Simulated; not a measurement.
# Structure relaxation of Sn3Pt2

The calculation used an electronic-structure code, DFT PBE, scalar-relativistic, plane waves, PAW.

The start is a database structure of Sn3Pt2, space group P6_3/mmc (No. 194).

Input of the last, converged step (default PAW datasets):

```yaml
crystal:
  lattice:
    - [4.4218931132, 0.0, 0.0]
    - [-2.2109465566, 3.8294717688, 0.0]
    - [0.0, 0.0, 13.2046353951]
  atoms:
    - { symbol: Sn, position: [0.0, 0.0, 0.25] }
    - { symbol: Sn, position: [0.0, 0.0, 0.75] }
    - { symbol: Sn, position: [0.3333333333, 0.6666666667, 0.9283398128] }
    - { symbol: Sn, position: [0.6666666667, 0.3333333333, 0.4283398128] }
    - { symbol: Sn, position: [0.3333333333, 0.6666666667, 0.5716601872] }
    - { symbol: Sn, position: [0.6666666667, 0.3333333333, 0.0716601872] }
    - { symbol: Pt, position: [0.3333333333, 0.6666666667, 0.1436057145] }
    - { symbol: Pt, position: [0.6666666667, 0.3333333333, 0.6436057145] }
    - { symbol: Pt, position: [0.3333333333, 0.6666666667, 0.3563942855] }
    - { symbol: Pt, position: [0.6666666667, 0.3333333333, 0.8563942855] }
basis:
  ecutwfc: 420
kpoints:
  mp_grid: { grid: [12, 12, 4] }
hamiltonian:
  xc: pbe
scf:
  occupations: { method: gaussian, width: 0.1 }
output:
  forces: true
  stress: true
  eigenvalues: true
  write_density: true
  write_potential: true
  elf: true
  volumetric_format: npy
relax:
  adjacent_minimum: "off"
  f_tol: 0.01
  max_steps: 80
  cell: { stress_tol: 0.05 }
```

Launched as:

```bash
dft run input.yaml --threads 1 --pin off --max-ram 2560MiB --backend cpu --events-out ev --progress --plain --runs-dir out
```

Time: 5.6 min on 1 thread of Arm Neoverse V1, on a shared host, peak memory 1 GiB.

The program printed at the end:

```
SCF converged after 3 iterations
Free energy (F): -86242.293612 eV
Harris-Foulkes:  -86242.293612 eV  (|F-HF|=5.82e-11)
Internal energy: -86242.276563 eV  (E = F + TS)
E sigma→0 (E₀):  -86242.285088 eV
Entropy (-TS):   -0.017049 eV (-1.705 meV/atom)
Fermi energy:    14.170208 eV
--- Per-component energies (eV) ---
  E_band       = -1404.984867
  E_kinetic    = 3677.764694
  E_local      = -13574.990882  (includes V_loc(G=0)·N_el)
  E_nonlocal   = 606.128797
  E_hartree    = 6491.567443
  E_xc         = -3342.688715
  E_vxc        = -1789.065256  (∫ρ·V_xc dr)
  E_paw        = -62647.392548  (= ΣΔE_a)
  E_vpaw       = -3307.957705  (= ΣTr[D̂ρ^β])
  E_aug_tail   = 0.000811  (compensation charges beyond the density's cutoff)
  E_ewald      = -17452.666163
  E_smearing   = -0.017049  (= −TS)
  E_closure    = 0.000000  (closes the sum)
  Σ components = -86242.293612   (vs F -86242.293612, Δ=0.00e0)
--- Forces (eV/Å), atoms counted from 1 ---
  atom   1  Sn     0.00000000     0.00000000     0.00000000
  atom   2  Sn     0.00000000     0.00000000     0.00000000
  atom   3  Sn     0.00000000     0.00000000    -0.00000052
  atom   4  Sn     0.00000000     0.00000000    -0.00000052
  atom   5  Sn     0.00000000     0.00000000     0.00000052
  atom   6  Sn     0.00000000     0.00000000     0.00000052
  atom   7  Pt     0.00000000     0.00000000    -0.00546414
  atom   8  Pt     0.00000000     0.00000000    -0.00546414
  atom   9  Pt     0.00000000     0.00000000     0.00546414
  atom  10  Pt     0.00000000     0.00000000     0.00546414
  max |Σ_I F_I| component: 6.94e-17 eV/Å
--- Stress (GPa, compression-positive) ---
        0.017669       0.000000       0.000000
        0.000000       0.017669       0.000000
        0.000000       0.000000      -0.004906
  P = ⅓ Tr σ = 0.0101 GPa (0.101 kbar)
--- Relaxed structure (3 steps of the walk, 2 accepted, 1 SCFs on fresh bases) ---
  F+E_penalty+E_count = -86242.29361215 eV   max|allowed force component| = 5.464e-3 eV/Å   (the final SCF, on the basis selected at the relaxed cell)
  cell:  # Å, volume = 223.3515 Å³
    - [4.421870, 0.0, 0.0]
    - [-2.210935, 3.829452, 0.0]
    - [0.0, 0.0, 13.190043]
  atoms:
    - { symbol: Sn, position: [0.000000, 0.000000, 0.25] }
    - { symbol: Sn, position: [0.000000, 0.000000, 0.75] }
    - { symbol: Sn, position: [0.333333, 0.666667, 0.928616] }
    - { symbol: Sn, position: [0.666667, 0.333333, 0.428616] }
    - { symbol: Sn, position: [0.333333, 0.666667, 0.571384] }
    - { symbol: Sn, position: [0.666667, 0.333333, 0.071384] }
    - { symbol: Pt, position: [0.333333, 0.666667, 0.143428] }
    - { symbol: Pt, position: [0.666667, 0.333333, 0.643428] }
    - { symbol: Pt, position: [0.333333, 0.666667, 0.356572] }
    - { symbol: Pt, position: [0.666667, 0.333333, 0.856572] }
```

Total energies depend on the potentials used, so only differences within one code and one set of settings carry meaning.

The result has space group P6_3/mmc (No. 194). Sn on Wyckoff site b (2 atoms of the primitive cell) is coordinated by 6 Pt at 2.91 Å and 6 Sn at 3.47 Å; Sn on Wyckoff site f (4 atoms of the primitive cell) is coordinated by 4 Pt at 2.72–2.83 Å, 3 Sn at 3.17 Å and 3 Sn at 3.47 Å; Pt is coordinated by 7 Sn at 2.72–2.91 Å and 1 Pt at 2.81 Å.

Against the elements it lies at -0.49 eV/atom. Energies over the elements count from the elements' standard structures at the same level, with no empirical corrections.

For metals, differences of a few meV/atom aren't resolved. Spin–orbit coupling is left out.

A structure relaxed within its symmetry needn't be a true minimum.